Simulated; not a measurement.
## WSeS: stable or not

It was relaxed at this level from a Materials Project cell.

Method: DFT PBE, scalar-relativistic, plane waves, PAW. The final run on the 6-atom cell used 420 eV, a Γ-centred 12×12×2 mesh, 0.02 eV smearing and no spin polarisation.

```
CELL_PARAMETERS angstrom
3.25324 0.00000 0.00000
-1.62662 2.81739 0.00000
0.00000 0.00000 14.76399
ATOMIC_POSITIONS crystal
W 0.33333 0.66667 0.25725
W 0.66667 0.33333 0.74275
Se 0.33333 0.66667 0.85876
Se 0.66667 0.33333 0.14124
S 0.66667 0.33333 0.36135
S 0.33333 0.66667 0.63865
```

Energies over the elements count from the elements' standard structures at the same level, with no fitted energy shifts.

**Question.** These tests were run: energy against the elements; phonons on a 3×3×1 q mesh. What do they show?

**Answer.**

```csv
test,result
energy against the elements,−0.687 eV/atom
phonons on a 3×3×1 q mesh,no imaginary mode on the mesh
```

It fails none of these tests. Competing phases weren't compared here.

Weakly bound directions are ill-defined at this level, which has no dispersion term. These runs have no spin–orbit coupling, which can matter for W. The reference forms of S and Se are held partly by dispersion forces, which this level lacks. The run for the phonons used a 12×12×2 k mesh.

Wall-clock times, where recorded: PBE single point (6 atoms), 1.9 s; PBE cell relaxation (2 runs, 6 atoms), 12 to 46 s each; PBE phonon run, 31 min. They ran on one thread of AMD EPYC 9R45 (Zen 5). Each time covers all that its run computed. The hosts were shared, and the program was a development build.
